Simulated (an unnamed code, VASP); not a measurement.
## BaO in VASP and in the unnamed code

```
Ba O
1.0
     4.36116    0.00000    0.00000
    -2.18058    3.77687    0.00000
     0.00000    0.00000    6.60558
Ba O
2 2
Direct
  0.66667 0.33333 0.48997
  0.33333 0.66667 0.98997
  0.66667 0.33333 0.88503
  0.33333 0.66667 0.38503
```

The cell comes from a database or a generator and needn't be the stable form of this composition.

Alike in both runs: task single point; functional PBE; k mesh 6 × 6 × 4; occupations gaussian, width 0.1 eV; no spin polarisation.

```csv
,VASP,unnamed code
version,VASP 6.6.1,unnamed code
potentials or method,"VASP PAW PBE potentials, release 64 (Ba_sv, O)","scalar-relativistic, plane waves, PAW"
plane-wave cutoff (eV),520,420
valence electrons in the cell,32,32
```

|  | VASP | unnamed code | unnamed code less VASP |
| --- | --- | --- | --- |
| gap on the k mesh at the Fermi level (eV) | 2.13 | 2.11 | -0.016 |
| least direct gap on the mesh (eV) | 2.53 | 2.52 | -0.007 |
| pressure (GPa) | -0.2 | -1.5 | -1.25 |
| largest component of the traceless stress (GPa) | 0.05 | 0.04 | -0.015 |
| rms of the force components (eV/Å) | 0.008 | 0.002 | -0.0062 |

Atom by atom the forces differ by 0.010 eV/Å (rms over components). The functional is the same, so the differences come from potentials, cutoffs and numerics.

Caveats: spin-orbit coupling is left out, which moves the levels of the heavy elements. A k mesh can miss the band edges. As with any semilocal functional, this PBE gap is likely too small.

Cost of the runs:

|  | VASP | unnamed code |
| --- | --- | --- |
| wall time | not given | 1.4 s |
| run on | 1 core | 4 threads |
| processor | Intel Xeon Platinum 8488C (Sapphire Rapids) | Arm Neoverse V2 |
| launch command | `mpirun -np 1 vasp_std > vasp.out` | `dft run input.yaml --threads 4 --pin off --max-ram 11264MiB --backend cpu --events-out ev --progress --plain --runs-dir out` |

Each run was timed once on a host shared with other jobs, which can slow it. A time includes anything else that the run computed. The unnamed code was a development build. These times show the scale of the cost.
